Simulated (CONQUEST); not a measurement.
The system is HfS.

```
CELL_PARAMETERS angstrom
3.38520 0.00000 0.00000
0.00000 3.42924 0.00000
0.00000 0.00000 5.86333
ATOMIC_POSITIONS crystal
Hf 0.00000 0.00000 0.00000
Hf 0.50000 0.00000 0.50000
S 0.00000 0.50000 0.33333
S 0.50000 0.50000 0.83333
```

The cell comes from a database or a generator and needn't be the stable form of this composition.

```yaml
Program: CONQUEST 1.3
Task: single point
Functional: PBE
Potentials_or_basis: PseudoDojo NC PBE, DZP, grid cutoff 120 Ha
k_mesh: 8 × 8 × 5
Occupations: fermi-dirac, width 0.05 eV
Spin: no spin polarisation
```

On this cell: pressure 3.3 GPa; largest force 0.007 eV/Å; band gap on the k mesh none (metal or under the smearing width).

The same run follows on a disturbed copy (atoms moved at random, drawn with an rms of 0.05 Å):

```xyz
4
Lattice="3.3852 0.0000 0.0000 0.0000 3.4292 0.0000 0.0000 0.0000 5.8633" Properties=species:S:1:pos:R:3 pbc="T T T"
Hf    0.0171    0.0206    5.8476
Hf    1.7097    0.0206    2.9160
S     0.0161    1.7624    1.9491
S     1.7087    1.7624    4.8807
```

Problem. What does the disturbed cell give?

Solution. The energy (extrapolated to zero smearing) moves by +2.4 meV/atom; pressure 3.6 GPa; largest force 0.281 eV/Å; band gap on the k mesh none (metal or under the smearing width).

Forces on the atoms (eV/Å):
```
Hf   0.002  0.243  0.105
Hf   0.002  0.243  0.105
S    0.005 -0.259 -0.108
S    0.005 -0.259 -0.108
```

Stress tensor (GPa, compression positive):
```
 3.49 -0.03  0.02
-0.03  4.43 -0.03
 0.02 -0.03  2.88
```

The forces don't sum to zero, so they hold noise of the program's grid.

Caveats: the box holds several primitive cells, so bands are folded and the points are those of the box's own zone; the basis of atomic orbitals isn't converged, which shifts pressures, moduli and gaps.

Cost: of two timed runs behind this (PBE single point), the shorter needed 52 s of wall time and the longer 53 s, on one thread of AMD EPYC 9R45 (Zen 5). Launch command: `Conquest`. The hosts were shared, so the times are rough.
